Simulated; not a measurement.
Wanted: the native input for a run.

```
Task                : band structure
Functional          : r2SCAN
Potentials or basis : all-electron LAPW, scalar-relativistic
Cutoff              : 244 eV (chosen from the basis error)
Basis error allowed : 0.001 eV/atom
k mesh              : 8 × 8 × 8
Occupations         : fermi-dirac, width 0.05 eV
Spin                : no spin polarisation
```

Crystal: LuAs.

```
Lu As
1.0
     0.00000    2.83819    2.83819
     2.83819    0.00000    2.83819
     2.83819    2.83819    0.00000
Lu As
1 1
Cartesian
  2.8382 2.8382 2.8382
  0.0000 0.0000 0.0000
```

The cell is a database's computed one.

These files were run (other wordings do the same):

input.yaml

```yaml
crystal:
  lattice:
    - [0.0, 2.838190747, 2.838190747]
    - [2.838190747, 0.0, 2.838190747]
    - [2.838190747, 2.838190747, 0.0]
  atoms:
    - { symbol: Lu, position: [0.5, 0.5, 0.5] }
    - { symbol: As, position: [0.0, 0.0, 0.0] }
kpoints:
  mp_grid: { grid: [8, 8, 8] }
  band_path:
    path:
      - [0.0, 0.0, 0.0]
      - [0.5, 0.0, 0.5]
      - [0.5, 0.25, 0.75]
      - [0.375, 0.375, 0.75]
      - [0.0, 0.0, 0.0]
      - [0.5, 0.5, 0.5]
      - [0.625, 0.25, 0.625]
      - [0.5, 0.25, 0.75]
    npoints: 6
scf:
  occupations: { method: fermi_dirac, width: 0.05 }
hamiltonian:
  xc: r2scan
  pseudopotentials: { kind: all_electron, lapw: { basis_error: 0.001 } }
output:
  forces: true
  stress: true
  eigenvalues: true
```

Potentials or basis: all-electron LAPW, scalar-relativistic.

Command:

```console
$ dft run input.yaml --threads 1 --pin off --max-ram 3072MiB --backend cpu --events-out ev --progress --plain --runs-dir out
```

Results of the run:

The pressure is 0.0 GPa and the band gap along the path is none (metal or under the smearing width).

Caveat: spin-orbit coupling is left out, which moves the levels of the heavy elements.

It took 32 s on 1 thread of Arm Neoverse N1, on a shared host, peak memory 0.39 GiB.
